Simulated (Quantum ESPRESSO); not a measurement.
Input of a Quantum ESPRESSO 7.5 run:

Contents of pw.in:

```
&CONTROL
  calculation = 'vc-relax'
  prefix = 'pwscf'
  outdir = './tmp'
  pseudo_dir = './pseudo'
  tprnfor = .true.
  tstress = .true.
  disk_io = 'low'
  nstep = 40
  forc_conv_thr = 0.0004
  etot_conv_thr = 1d-05
/
&SYSTEM
  ibrav = 0
  A = 3.99
  nat = 4
  ntyp = 2
  ecutwfc = 92
  nbnd = 38
  occupations = 'smearing'
  smearing = 'fd'
  degauss = 0.00367493
/
&ELECTRONS
  conv_thr = 8d-10
  electron_maxstep = 120
  mixing_beta = 0.5
/
&IONS
  ion_dynamics = 'bfgs'
/
&CELL
  cell_dynamics = 'bfgs'
  press = 0
  press_conv_thr = 0.3
/
ATOMIC_SPECIES
Pb   207.2000 Pb.upf
O     15.9990 O.upf
CELL_PARAMETERS alat
   1.0000000000    0.0000000000    0.0000000000
   0.0000000000    1.0000000000    0.0000000000
   0.0000000000    0.0000000000    1.2556390977
ATOMIC_POSITIONS alat
Pb     0.5000000000    0.0000000000    0.9542857143
Pb     0.0000000000    0.5000000000    0.3013533835
O      0.5000000000    0.5000000000    0.0000000000
O      0.0000000000    0.0000000000    0.0000000000
K_POINTS automatic
7 7 6 0 0 0
```

Potentials or basis: PseudoDojo 0.4 SR PBEsol stringent.

The run is started by

```console
$ OMP_NUM_THREADS=1 mpirun -n 2 pw.x -nk 2 -in pw.in > pw.out
```

Estimate the space group after relaxing (to 0.05 Å).

P4/nmm (No. 129).

Predict the relaxed volume.

20.17 Å³/atom.

Predict the relaxed cell.

a = 3.981 Å, b = 3.981 Å, c = 5.089 Å, α = 90.00°, β = 90.00°, γ = 90.00°.

The path:
```
step  energy change (eV)  largest force (eV/Å)  pressure (GPa)  volume (Å³)
   1              0.0000                0.3814           -1.22        79.76
   2             -0.0068                0.1733           -0.32        79.26
   3             -0.0081                0.0395            0.22        79.05
   4             -0.0083                0.0269            0.23        79.11
   5             -0.0085                0.0192            0.20        79.23
   6             -0.0088                0.0114            0.13        79.41
   7             -0.0091                0.0032            0.05        79.66
   8             -0.0092                0.0041           -0.03        79.94
   9             -0.0093                0.0067           -0.06        80.09
  10             -0.0095                0.0082           -0.08        80.26
  11             -0.0097                0.0086           -0.09        80.47
  12             -0.0100                0.0060           -0.06        80.71
  13             -0.0100                0.0021           -0.03        80.73
  14             -0.0100                0.0002           -0.01        80.67
```

 Zero-point motion and thermal expansion aren't in these numbers.

Time and hardware: the PBEsol cell relaxation behind this (4 atoms in its input) took 16 min on 2 MPI ranks of Arm Neoverse V2. The host was shared with other jobs.
